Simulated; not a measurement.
Space group Fm-3m (No. 225). a = 5.533 Å, b = 5.533 Å, c = 5.533 Å, α = 90.00°, β = 90.00°, γ = 90.00°
| atom | site | symmetry | x | y | z |
| --- | --- | --- | --- | --- | --- |
| P | 4a | m-3m | 0.0000 | 0.0000 | 0.0000 |
| Ir | 8c | -43m | 0.2500 | 0.7500 | 0.7500 |

Equation of state of this PIr₂ structure (not necessarily the ground state), with shape and atoms relaxed at each volume where symmetry leaves them free. It has no gap at any of these volumes. Level of theory: DFT PBEsol, scalar-relativistic, plane waves, PAW.

Settings: cutoff 420 eV, Γ-centred mesh 14×14×14 on the computed 3-atom cell, Gaussian smearing of 0.10 eV; no spin polarisation.

| V (Å³/atom) | E − E(largest V) (meV/atom) | P (GPa) |
| --- | --- | --- |
| 12.420 | 136.83 | 53.16 |
| 12.843 | 19.46 | 36.18 |
| 13.266 | -56.79 | 21.95 |
| 13.690 | -98.54 | 10.01 |
| 14.113 | -111.35 | 0.00 |
| 14.537 | -99.92 | -8.39 |
| 14.960 | -68.18 | -15.40 |
| 15.525 | 0.00 | -22.96 |

Q: Fit a third-order Birch–Murnaghan equation to E(V).

A: V0 = 14.11 Å³/atom, B0 = 305 GPa, B0' = 4.9.

Spin-orbit coupling is left out, which matters for the bands of heavy elements.

Wall-clock times with 3 atoms in the input, where recorded: PBEsol single point (7 runs), 4.6 to 6.6 s each on one thread of Arm Neoverse V2; PBEsol cell relaxation, 11 s on 4 threads of Arm Neoverse N1. This isn't a like-for-like benchmark. The hosts were shared, and the program was a development build.
